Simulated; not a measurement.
Space group Pm-3n (No. 223). a = 4.959 Å, b = 4.959 Å, c = 4.959 Å, α = 90.00°, β = 90.00°, γ = 90.00°
```json
{"atom": "Ge", "site": "2a", "symmetry": "m-3.", "x": "0.0000", "y": "0.0000", "z": "0.0000"}
{"atom": "Mo", "site": "6c", "symmetry": "-4m.2", "x": "0.2500", "y": "0.0000", "z": "0.5000"}
```

Equation of state of this GeMo$_{3}$ structure (not necessarily the ground state), with shape and atoms relaxed at each volume where symmetry leaves them free. It has no gap at any of these volumes. These are results of DFT PBE, scalar-relativistic, plane waves, PAW, not measurements.

Settings: cutoff 420 eV, Γ-centred mesh 8×8×8 on the computed 8-atom cell, Gaussian smearing of 0.10 eV; no spin polarisation.

| V (Å³/atom) | E − E(largest V) (meV/atom) | P (GPa) |
| --- | --- | --- |
| 13.872 | 13.19 | 27.42 |
| 14.330 | -49.41 | 16.76 |
| 14.787 | -83.94 | 7.70 |
| 15.244 | -94.60 | 0.00 |
| 15.702 | -84.98 | -6.54 |
| 16.159 | -58.12 | -12.09 |
| 16.769 | 0.00 | -18.20 |

Task: Fit a third-order Birch–Murnaghan equation, E = E0 + (9V0B0/16)·[(x − 1)³B0' + (x − 1)²(6 − 4x)] with x = (V0/V)^(2/3), to E(V).

Result: V0 = 15.24 Å³/atom, B0 = 236 GPa, B0' = 4.4.

It was relaxed from a Materials Project cell.

One of the runs behind this, the PBE cell relaxation (8 atoms in its input), needed 1.9 min (wall time) on one thread of Intel Xeon Platinum 8259CL (Skylake/Cascade Lake), with a peak memory of 0.61 GiB. Command: `dft run input.yaml --threads 1 --pin off --max-ram 2560MiB --backend cpu --events-out ev --progress --plain --runs-dir out`. The host was shared with other jobs. The program was a development build.
